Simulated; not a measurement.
**Bands of B$_{2}$Ru**

```
B Ru
1.0
     2.86500    0.00000    0.00000
     0.00000    4.64500    0.00000
     0.00000    0.00000    4.04500
B Ru
4 2
Cartesian
  0.0000 3.7578 1.4602
  0.0000 0.8872 1.4602
  1.4325 1.4353 2.5848
  1.4325 3.2097 2.5848
  0.0000 0.0000 3.4350
  1.4325 2.3225 0.6100
```

Atom numbers follow the list: B1, B2, B3, B4, Ru5, Ru6.

The cell is COD entry 1510818, as deposited and not checked against the literature; nothing was relaxed.

The calculation used DFT, PBE, all-electron LAPW, scalar-relativistic.

Settings: a Γ-centred 10×6×7 k mesh, Fermi–Dirac smearing of 0.03 eV, basis error target 0.5 meV/atom, no spin polarisation.

Points in fractions of the reciprocal vectors of this cell: Γ (0, 0, 0), X (0.5, 0, 0), S (0.5, 0.5, 0), Y (0, 0.5, 0), Z (0, 0, 0.5), U (0.5, 0, 0.5), R (0.5, 0.5, 0.5), T (0, 0.5, 0.5). The path joins them by straight lines in the order Γ–X–S–Y–Γ–Z–U–R–T; legs that retrace an earlier one aren't tabulated. Energies are in eV from the Fermi level.

Q: Is there a gap?

A: none: bands cross the Fermi level, a metal.

Q: List the levels between -20 and 6 eV at the symmetry points.

A: 
Γ: -13.97, -9.97, -8.87, -6.66, -6.30, -5.19, -4.43, -3.99, -3.86, -3.12, -3.02, -2.22, -1.76, -1.10, -0.01, 1.75, 3.84, 4.30, 4.36, 5.01
X: -10.62 (×2), -7.25 (×2), -6.58 (×2), -5.78 (×2), -4.86 (×2), -2.24 (×2), 0.57 (×2), 1.69 (×2), 1.72 (×2)
S: -10.40 (×2), -8.58 (×2), -5.74 (×2), -4.86 (×2), -3.74 (×2), -3.70 (×2), -0.32 (×2), 1.42 (×2), 3.43 (×2), 5.06 (×2)
Y: -12.59 (×2), -7.28 (×2), -5.38 (×2), -4.03 (×2), -3.32 (×2), -2.94 (×2), -2.18 (×2), 2.19 (×2), 2.55 (×2), 4.75 (×2)
Z: -12.77, -9.74, -9.52, -7.27, -6.26, -5.50, -4.40, -4.23, -4.03, -2.94, -2.52, -2.32, -1.91, -1.86, -0.74, 0.81, 2.87, 4.19, 4.56, 5.18
U: -9.92 (×2), -7.85 (×2), -6.59 (×2), -5.11 (×2), -4.26 (×2), -3.01 (×2), -0.21 (×2), -0.15 (×2), 1.12 (×2)
R: -9.26 (×2), -8.90 (×2), -6.71 (×2), -4.10 (×2), -3.52 (×2), -3.15 (×2), -2.37 (×2), 0.95 (×2), 1.08 (×2), 5.78 (×2)
T: -11.76 (×2), -7.97 (×2), -5.37 (×2), -4.44 (×2), -4.06 (×2), -2.70 (×2), -1.33 (×2), 0.29 (×2), 2.79 (×2), 5.60 (×2)

Run time: the run behind this (6 atoms in its input) took 68 s of wall time on 2 threads (processor not recorded). Command: `dft run input.yaml --threads 2 --pin off --max-ram 6144MiB --backend cpu --events-out ev --progress --plain --runs-dir out`. The program was a development build.
